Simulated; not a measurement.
**AlPt: further runs on the relaxed cell**

The task here is to estimate one member of a computed series from the others.

Method: DFT PBE, scalar-relativistic, plane waves, PAW.

1 further run of the same task is left out (set aside as unsound or not needed).

## The starting structure

Symmetry: P2_13, No. 198, cubic system. The conventional cell has a = 4.916 Å, b = 4.916 Å, c = 4.916 Å, α = 90.00°, β = 90.00°, γ = 90.00°. Around Al (site symmetry 3) lie 7 Pt at 2.62 to 2.65 Å. Pt (site symmetry 3) has 7 Al at 2.62 to 2.65 Å as nearest neighbours.

As a file:

```cif
data_structure
_symmetry_space_group_name_H-M 'P 1'
_symmetry_Int_Tables_number 1
_cell_length_a 4.9163
_cell_length_b 4.9163
_cell_length_c 4.9163
_cell_angle_alpha 90.000
_cell_angle_beta 90.000
_cell_angle_gamma 90.000
_cell_volume 118.82
loop_
_atom_site_label
_atom_site_type_symbol
_atom_site_fract_x
_atom_site_fract_y
_atom_site_fract_z
_atom_site_occupancy
Al1 Al 0.84404 0.84404 0.84404 1
Al2 Al 0.65596 0.15596 0.34404 1
Al3 Al 0.34404 0.65596 0.15596 1
Al4 Al 0.15596 0.34404 0.65596 1
Pt1 Pt 0.15488 0.15488 0.15488 1
Pt2 Pt 0.34512 0.84512 0.65488 1
Pt3 Pt 0.65488 0.34512 0.84512 1
Pt4 Pt 0.84512 0.65488 0.34512 1
```

It goes back to an entry of the Materials Project, which need not be the stable form.

It is the result of an earlier relaxation at this level (volume 14.85 Å³/atom; gap on the mesh: none (metal)).

The first run:

input.yaml reads:

```yaml
crystal:
  lattice:
    - [4.9162693464, 0.0, 0.0]
    - [0.0, 4.9162693464, 0.0]
    - [0.0, 0.0, 4.9162693464]
  atoms:
    - { symbol: Al, position: [0.8440377096, 0.8440377096, 0.8440377096] }
    - { symbol: Al, position: [0.6559622904, 0.1559622904, 0.3440377096] }
    - { symbol: Al, position: [0.3440377096, 0.6559622904, 0.1559622904] }
    - { symbol: Al, position: [0.1559622904, 0.3440377096, 0.6559622904] }
    - { symbol: Pt, position: [0.1548771007, 0.1548771007, 0.1548771007] }
    - { symbol: Pt, position: [0.3451228993, 0.8451228993, 0.6548771007] }
    - { symbol: Pt, position: [0.6548771007, 0.3451228993, 0.8451228993] }
    - { symbol: Pt, position: [0.8451228993, 0.6548771007, 0.3451228993] }
basis:
  ecutwfc: 420
kpoints:
  mp_grid: { grid: [8, 8, 8] }
hamiltonian:
  xc: pbesol
scf:
  occupations: { method: gaussian, width: 0.1 }
output:
  forces: true
  stress: true
  eigenvalues: true
relax:
  adjacent_minimum: "off"
  f_tol: 0.005
  max_steps: 50
  cell: { stress_tol: 0.05 }
```

Run with:

```
dft run input.yaml --threads 2 --pin off --max-ram 5120MiB --backend cpu --events-out ev --progress --plain --runs-dir out
```

Among the steps run: Relaxing with PBEsol; The cell under PBE+D3(BJ); Relaxing with LDA; The cell under r2SCAN.

One table of the session follows, with a row left open; its other results are not shown here.

It belongs to the step «Relaxed cells side by side». 

```
functional  a (Å)  b (Å)  c (Å)  volume (Å³/atom)
       PBE  4.916  4.916  4.916             14.85
    PBEsol  4.869  4.869  4.869             14.43
PBE+D3(BJ)  4.861  4.861  4.861             14.36
       LDA      ?      ?      ?                 ?
    r2SCAN  4.878  4.878  4.878             14.51
```

**Question.** Estimate the row for LDA.

**Answer.** a (Å): 4.834; b (Å): 4.834; c (Å): 4.834; volume (Å³/atom): 14.12. In the column «a (Å)» it is the lowest.

Wall-clock times with 8 atoms in the input, where recorded: PBE+D3(BJ) cell relaxation, 2.6 min; PBEsol cell relaxation, 2.8 min; LDA cell relaxation, 2.9 min; r2SCAN cell relaxation, 4.5 min. They ran on 2 threads of AMD EPYC (Zen 3). Each time covers all that its run computed. The hosts were shared, and the program was a development build.
